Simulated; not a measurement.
Zr:

```
Zr
1.0
     3.23200    0.00000    0.00000
    -1.61600    2.79899    0.00000
     0.00000    0.00000    5.14700
Zr
2
Direct
  0.66667 0.33333 0.75000
  0.33333 0.66667 0.25000
```

- Program: an electronic-structure code
- Task: relaxation of cell and atoms
- Functional: RPBE
- Dispersion: D3(BJ)
- Potentials or basis: built-in PAW
- Cutoff: 420 eV (not typed: the program's choice for these potentials)
- k mesh: 9 × 9 × 5
- Occupations: fermi-dirac, width 0.05 eV
- Spin: no spin polarisation

At the start: volume 23.28 Å³/atom.

Question: How do energy, volume and symmetry change on relaxing?

Answer: It ends after 6 steps and the volume is 17.42 Å³/atom (-25.2 %); space group P6_3/mmc (No. 194, to 0.05 Å).

Step by step:
```csv
step,energy change (eV),largest force (eV/Å),volume (Å³)
1,0.0000,0.0000,46.56
2,-0.9370,0.0000,40.20
3,-1.2637,0.0000,35.03
4,-1.2674,0.0000,34.86
5,-1.2674,0.0000,34.85
6,-1.2663,0.0000,34.85
```

Final structure:
```cif
data_structure
_symmetry_space_group_name_H-M 'P 1'
_symmetry_Int_Tables_number 1
_cell_length_a 2.8946
_cell_length_b 2.8946
_cell_length_c 4.8028
_cell_angle_alpha 90.000
_cell_angle_beta 90.000
_cell_angle_gamma 120.000
_cell_volume 34.85
loop_
_atom_site_label
_atom_site_type_symbol
_atom_site_fract_x
_atom_site_fract_y
_atom_site_fract_z
_atom_site_occupancy
Zr1 Zr 0.66667 0.33333 0.75000 1
Zr2 Zr 0.33333 0.66667 0.25000 1
```

Caveat: the volume moved by over 15 %; the plane-wave basis is chosen anew once the cell has moved, so the energies of steps on either side of that aren't comparable; the volume moved by -25 % from the deposited cell, more than functionals usually miss; the PAW data sets come from PBE, with cores solved anew for the run's functional, which leaves a small shift of forces and pressure.

Run time: the RPBE+D3(BJ) cell relaxation behind this (2 atoms in its input) took 10 s on 2 threads of Intel Xeon at 2.5 GHz (Skylake/Cascade Lake), with a peak memory of 0.36 GiB. The command was `dft run input.yaml --threads 2 --pin off --max-ram 5632MiB --backend cpu --events-out ev --progress --plain --runs-dir out`. The host was shared, and the program was a development build.
